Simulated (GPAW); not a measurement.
# VCrC2 (P1) in GPAW: single point with PBEsol

Aim: the single point of VCrC2 with PBEsol.

All numbers are computed with GPAW 26.7.0; they aren't measurements. Logs are shortened: lines on timing, memory, paths and dates and some standing lists are left out, and cuts for length are marked. The log counts tension as positive stress, the text compression.

## 1. The cell of the first run

The typed cell holds 4 atoms: a = 5.031 Å, b = 5.031 Å, c = 5.031 Å, α = 33.76°, β = 33.76°, γ = 33.76°.

The cell comes from a database or a generator and needn't be the stable form of this composition.

## 2. Single point, PBEsol, collinear spin, ferromagnetic start (atoms moved at random, drawn with an rms of 0.05 Å)

File run.py:

```python
from ase import Atoms
from ase.dft.bandgap import bandgap
from ase.io import write
from ase.units import GPa
from ase.parallel import parprint
from gpaw import GPAW, PW, setup_paths

setup_paths.insert(0, '.')

atoms = Atoms(['Cr', 'V', 'C', 'C'],
              cell=[[1.4606320425, 0.8432963029, 4.7393853233],
                    [-1.4606320425, 0.8432963029, 4.7393853233],
                    [0.0, -1.6865926058, 4.7393853233]],
              scaled_positions=[[0.489586, 0.503386, 0.50742],
                                [-0.018692, 0.022409, 0.000589],
                                [0.24504, 0.263197, 0.23669],
                                [0.742822, 0.752602, 0.761577]],
              pbc=True)
atoms.set_initial_magnetic_moments([3.0, 2.0, 0.0, 0.0])

calc = GPAW(mode=PW(800),
            xc='PBEsol',
            kpts={'size': (11, 11, 11), 'gamma': True},
            occupations={'name': 'fermi-dirac', 'width': 0.05},
            nbands=28,
            convergence={'density': 1e-05, 'energy': 1e-05},
            maxiter=150,
            txt='gpaw.txt')
atoms.calc = calc
energy = atoms.get_potential_energy()
forces = atoms.get_forces()
stress = atoms.get_stress()
calc.write('gs.gpw')
write('result.traj', atoms)
parprint(f'Energy: {energy:.6f} eV')
parprint('Forces (eV/A):')
parprint(forces.round(4))
parprint('Stress (GPa):', (stress / GPa).round(3))
parprint('Moments:', calc.get_magnetic_moments().round(3))
parprint('Fermi level:', round(calc.get_fermi_level(), 4), 'eV')
parprint(f'Gap: {bandgap(calc)[0]:.4f} eV, direct: {bandgap(calc, direct=True)[0]:.4f} eV')
```

Potentials or basis: PAW data sets generated in the run's folder for this functional, pw.

Launch:

```bash
> gpaw-setup -f PBEsol C Cr V
> OMP_NUM_THREADS=1 mpirun -n 4 gpaw python run.py
```

gpaw.txt:

```text
__  _  _
 | _ |_)|_||  |
 |__||  | ||/\| - 26.7.0

Input parameters:
  mode=PW(ecut=800.0),
  convergence={'density': 1e-05, 'energy': 1e-05},
  kpts=MonkhorstPack(size=(11, 11, 11), gamma=True),
  maxiter=150,
  nbands=28,
  occupations=Occupations(name='fermi-dirac', width=0.05),
  xc=XC(name='PBEsol')

Diagonalizing LCAO Hamiltonian
Converting LCAO to pw mode

       C

       Cr

       C

       V

Atoms  # Å, Bohr magnetons
|   | symbol |         x |         y |         z |    initial magnetic moments |
|---|--------|-----------|-----------|-----------|-----------------------------|
| 0 |     Cr | -0.020157 | -0.018441 |  7.110936 | ( 0.0000,  0.0000,  3.0000) |
| 1 |      V | -0.060033 |  0.002141 |  0.020408 | ( 0.0000,  0.0000,  2.0000) |
| 2 |      C | -0.026521 |  0.029395 |  3.530496 | ( 0.0000,  0.0000,  0.0000) |
| 3 |      C | -0.014285 | -0.023385 | 10.696797 | ( 0.0000,  0.0000,  0.0000) |

Unit cell  # Å
| periodic |         x |         y |        z |  lengths |    angles |
|----------|-----------|-----------|----------|----------|-----------|
|      yes |  1.460632 |  0.843296 | 4.739385 | 5.030543 | 33.758149 |
|      yes | -1.460632 |  0.843296 | 4.739385 | 5.030543 | 33.758149 |
|      yes |  0.000000 | -1.686593 | 4.739385 | 5.030543 | 33.758149 |

Number of symmetries: 1
Symmetry operations  # r_c * U_cc + t_c -> r_c
|   | kind |            matrix            |
|---|------|------------------------------|
| 0 |  E   |  1, 0, 0,  0, 1, 0,  0, 0, 1 |

BZ-sampling:
  Number of BZ points: 1331
  Number of IBZ points: 666

  Monkhorst-Pack size: [11, 11, 11]
  Monkhorst-Pack shift: [0, 0, 0]

K-points  # in reciprocal-cell coordinates
|     |                                coordinates |     weight |
|-----|--------------------------------------------|------------|
|   0 | (  0.00000000,   0.00000000,   0.00000000) | 0.00075131 |
|   1 | (  0.00000000,   0.00000000,   0.09090909) | 0.00150263 |
|   2 | (  0.00000000,   0.00000000,   0.18181818) | 0.00150263 |
|   3 | (  0.00000000,   0.00000000,   0.27272727) | 0.00150263 |
|   4 | (  0.00000000,   0.00000000,   0.36363636) | 0.00150263 |
|   5 | (  0.00000000,   0.00000000,   0.45454545) | 0.00150263 |
|   6 | (  0.00000000,   0.09090909,  -0.45454545) | 0.00150263 |
|   7 | (  0.00000000,   0.09090909,  -0.36363636) | 0.00150263 |
|   8 | (  0.00000000,   0.09090909,  -0.27272727) | 0.00150263 |
|   9 | (  0.00000000,   0.09090909,  -0.18181818) | 0.00150263 |
| ... |                                            |            |
| 665 | (  0.45454545,   0.45454545,   0.45454545) | 0.00150263 |

Plane wave coefficients: 1815
Cutoff: 800.0 eV

Spin-components: 2 (collinear spins)
Bands:           28
Projectors:      22
Spin-degeneracy: 1
Datatype:        complex128

Parallelization:
[... 80 lines left out ...]
    |   2s |  2.000 |     -13.648 |    0.635 |
    |   2p |  2.000 |      -5.232 |    0.635 |
    |    s |        |      13.563 |    0.635 |
    |    p |        |      21.979 |    0.635 |
    |    d |        |       0.000 |    0.635 |

    Using partial waves for C as LCAO basis

Reference energy: -56391.786583  # eV

eigensolver:
  PPCG
  Converge bands: occupied
  niter=2

density mixing:
  MSR1-Mixer
  Pratt-step length: 0.05
  Maximum mixing coefficient: 0.75
  Old densities: 10
  SVD Regularization: 0.005
  Good broyden scale: 1.0
  Trust region scale: 1.0
  Backstep threshold: 4.0
  History deletion threshold: 6.0
  Fourier metric: weight=20.0, sigma=0.015

occupation numbers:
  Fermi-Dirac:
    width: 0.0500  # eV

poisson solver:
  ecut: 6400.0  # eV

xc functional:
  name: PBEsol with 2 nearest neighbor stencil

convergence criteria:
- Maximum integral of absolute [dens]ity change: 1e-05 electrons / valence electron
- Maximum [total energy] change in last 3 cyles: 1e-05 eV / valence electron
- Maximum integral of absolute [eigenst]ate change: 4e-08 eV^2 / valence electron
maximum number of iterations: 150

SCF iterations
|iter     | |      energy | eigst |  dens |  magmom |
|---------|-|-------------|-------|-------|---------|
|iter:   1| |  -41.708770 | +0.19 |       |  +4.9941|
|iter:   2| |  -40.134650 | -1.70 | -0.58 |  +4.8467|
|iter:   3| |  -39.489887 | -1.17 | -0.64 |  +4.0569|
|iter:   4| |  -38.789966 | -2.08 | -0.81 |  +3.8001|
|iter:   5| |  -38.867007 | -2.71 | -1.03 |  +3.3787|
|iter:   6| |  -39.027213 | -2.72 | -1.14 |  +2.4748|
|iter:   7| |  -39.096310 | -2.95 | -1.40 |  +1.5095|
|iter:   8| |  -39.112130 | -3.20 | -1.77 |  +1.2458|
|iter:   9| |  -39.117956 | -3.07 | -1.96 |  +1.1630|
|iter:  10| |  -39.119446 | -3.37 | -2.07 |  +1.0181|
|iter:  11| |  -39.119870 | -4.57 | -2.44 |  +1.0253|
|iter:  12| |  -39.120108 | -4.67 | -2.63 |  +1.0254|
|iter:  13| |  -39.120393 | -4.64 | -2.76 |  +1.0157|
|iter:  14| |  -39.120453 | -4.95 | -2.79 |  +0.9586|
|iter:  15| |  -39.120392c| -4.93 | -3.09 |  +0.9311|
|iter:  16| |  -39.120350c| -5.82 | -3.26 |  +0.9142|
|iter:  17| |  -39.120307c| -6.06 | -3.65 |  +0.9036|
|iter:  18| |  -39.120303c| -7.62c| -4.42 |  +0.9033|
|iter:  19| |  -39.120302c| -7.70c| -4.74 |  +0.9034|
|iter:  20| |  -39.120303c| -7.80c| -4.92 |  +0.9038|
|iter:  21| |  -39.120303c| -8.66c| -5.55c|  +0.9038|

Converged in 21 steps
Energy contributions relative to reference atoms: (reference = -56391.786583)

Energy contributions:
  Kinetic:          -6.939643
  Coulomb:          -1.105692
  Zero:              0.464647
  External:          0.000000
  Xc:              -31.523880
  Entropy:          -0.031471
  Spinorbit:         0.000000
  ----------------------------
  Free energy:     -39.136039
  Extrapolated:    -39.120303

dipole moment: (6.517766, 4.114219, -11.433706)  # |e|*Ang

Total magnetic moment: (0.000000, 0.000000, 0.903825)

Local magnetic moments
|        x |        y |         z |
|----------|----------|-----------|
| 0.000000 | 0.000000 |  0.915230 |  # Cr   0
| 0.000000 | 0.000000 |  0.039610 |  # V    1
| 0.000000 | 0.000000 | -0.024966 |  # C    2
| 0.000000 | 0.000000 | -0.023428 |  # C    3

Fermi level: 11.728
Eigenvalues  # (at kpt = [0.000, 0.000, 0.000])
| band index |      eig [eV] | occ [0-1] |      eig [eV] | occ [0-1] |
|------------|---------------|-----------|---------------|-----------|
|          0 |       -53.011 |     1.000 |       -52.964 |     1.000 |
|        ... |               |           |               |           |
|          6 |         3.958 |     1.000 |         4.069 |     1.000 |
|          7 |         7.049 |     1.000 |         7.251 |     1.000 |
|          8 |         7.055 |     1.000 |         7.259 |     1.000 |
|          9 |        10.026 |     1.000 |        10.597 |     1.000 |
|         10 |        10.048 |     1.000 |        10.606 |     1.000 |
|         11 |        10.125 |     1.000 |        10.639 |     1.000 |
[... 8 lines left out ...]
|         20 |        18.499 |     0.000 |        18.688 |     0.000 |
|         21 |        18.531 |     0.000 |        18.724 |     0.000 |
|        ... |               |           |               |           |
|         27 |        26.443 |     0.000 |        26.517 |     0.000 |

No gap
No difference between direct/indirect transitions

Forces  # eV/Ang
|        x |        y |        z |
|----------|----------|----------|
|  0.17002 |  0.12389 | -0.03597 |  # Cr   0
|  0.24193 |  0.07419 | -0.11717 |  # V    1
| -0.09875 | -0.52403 |  0.34653 |  # C    2
| -0.31320 |  0.32596 | -0.19340 |  # C    3

Stress tensor  # eV/Ang^3
|         x |         y |        z |
|-----------|-----------|----------|
|  0.036056 | -0.000411 | 0.000835 |
| -0.000411 |  0.031191 | 0.000289 |
|  0.000835 |  0.000289 | 0.049407 |

# Writing to gs.gpw (mode='')
```

stdout:

```text
<dir> UserWarning: The angles between your unit-cell vectors are 33.8, 33.8 and 33.8 degrees.  Results may be wrong!  Please Niggli-reduce your unit-cell so that the angles are closer to 90 degrees:

  from ase.build import niggli_reduce
  niggli_reduce(atoms)

  warnings.warn(
<dir> UserWarning: The angles between your unit-cell vectors are 33.8, 33.8 and 33.8 degrees.  Results may be wrong!  Please Niggli-reduce your unit-cell so that the angles are closer to 90 degrees:

  from ase.build import niggli_reduce
  niggli_reduce(atoms)

  warnings.warn(
<dir> UserWarning: The angles between your unit-cell vectors are 33.8, 33.8 and 33.8 degrees.  Results may be wrong!  Please Niggli-reduce your unit-cell so that the angles are closer to 90 degrees:

  from ase.build import niggli_reduce
  niggli_reduce(atoms)

  warnings.warn(
<dir> UserWarning: The angles between your unit-cell vectors are 33.8, 33.8 and 33.8 degrees.  Results may be wrong!  Please Niggli-reduce your unit-cell so that the angles are closer to 90 degrees:

  from ase.build import niggli_reduce
  niggli_reduce(atoms)

  warnings.warn(
Energy: -39.120303 eV
Forces (eV/A):
[[ 0.17    0.1239 -0.036 ]
 [ 0.2419  0.0742 -0.1172]
 [-0.0988 -0.524   0.3465]
 [-0.3132  0.326  -0.1934]]
Stress (GPa): [ 5.777  4.997  7.916  0.046  0.134 -0.066]
Moments: [ 0.915  0.04  -0.025 -0.023]
Fermi level: 11.7283 eV
Gap: 0.0000 eV, direct: 0.0000 eV
```

It took 25 min on 4 MPI ranks of Arm Neoverse V2, shared host; peak memory 0.64 GiB.

Results:

```
Free energy            : -39.1360 eV
Pressure               : -6.2 GPa
Largest force          : 0.636 eV/Å
Band gap on the k mesh : none (metal or under the smearing width)
Net moment             : 0.90 μB per cell
Site moments           : Cr +0.92; V +0.04; C -0.03, -0.02 μB
```

Forces on the atoms (eV/Å):
```
Cr   0.170  0.124 -0.036
V    0.242  0.074 -0.117
C   -0.099 -0.524  0.347
C   -0.313  0.326 -0.193
```

Stress tensor (GPa, compression positive):
```
-5.78  0.07 -0.13
 0.07 -5.00 -0.05
-0.13 -0.05 -7.92
```

Caveat: the program warned that so skewed a cell can give wrong results.
